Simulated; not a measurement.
## Epitaxial strain in AlRu: moduli and critical thickness

Theory: DFT PBE, scalar-relativistic, plane waves, PAW. Run with 420 eV cutoff, 18×18×18 k-mesh, Gaussian smearing of 0.10 eV, no spin polarisation.

The relaxed crystal:

```
CELL_PARAMETERS angstrom
3.00418 0.00000 0.00000
0.00000 3.00418 0.00000
0.00000 0.00000 3.00418
ATOMIC_POSITIONS crystal
Al 0.00000 0.00000 0.00000
Ru 0.50000 0.50000 0.50000
```

The a-b plane is strained alike in both directions, as on a substrate, while c and the atoms relax within the symmetry that the strain leaves. Stress is positive in compression; energies are free energies at the smearing used, per atom. In a metal the modulus and the response of c depend on the k mesh and the smearing, and in simple metals such as Al they can be off by tens of per cent.

| strain (%) | c (Å) | σ in plane (GPa) | ΔE (meV/atom) |
| --- | --- | --- | --- |
| -4.5 | 3.1478 | 16.60 | 60.93 |
| -3.0 | 3.0946 | 10.68 | 26.35 |
| -1.5 | 3.0464 | 5.14 | 6.37 |
| +0.0 | 3.0042 | -0.10 | 0.00 |
| +1.5 | 2.9636 | -4.77 | 6.24 |
| +3.0 | 2.9273 | -9.05 | 23.88 |
| +4.5 | 2.8956 | -13.05 | 52.14 |

Problem. Get the biaxial modulus twice, from the stresses and from the energies of the innermost pair.

Solution. From stress: M = −Δσ/Δε = (5.14 − (-4.77)) / 0.030 = 330 GPa. Two in-plane directions each store σε/2, so the energy density is Mε²: M = (mean ΔE)/(V ε²) = 6.31 meV / (13.556 Å³ × 0.015²) × 0.16022 GPa Å³/meV = 331 GPa. The two agree.

Problem. How well does Mε², with M from the stresses, predict the outermost points?

Solution. 56.6 meV predicted against 60.9 computed at -4.5 %; 56.6 meV predicted against 52.1 computed at +4.5 %. Compression costs more than stretching, the usual sign of bonds that stiffen as they shorten.

Problem. How does c respond, and up to what thickness can a film with 1 % or 2 % misfit stay coherent on a thick substrate?

Solution. c answers with ε_c = −0.92 ε. In an isotropic solid that ratio is 2ν/(1 − ν), so ν = r/(2 + r) = 0.31. A film of thickness h stores Mε²h per area, 33.0 mJ/m² per nm at 1 %. The Matthews–Blakeslee balance for pure edge misfit dislocations, h = b/(8πf(1 + ν)) × (ln(h/b) + 1), with b taken as the in-plane vector a = 3.00 Å, solved by iteration, gives 3.0 nm at f = 1 % and 1.0 nm at 2 %. This is an isotropic estimate in which the moduli cancel; the real Burgers vector, glide system, anisotropy and slow kinetics can shift it by a factor of a few, mostly upward.

Cost: 7 runs of about 4.8 core-minutes in all, on Arm Neoverse V2 (shared hosts).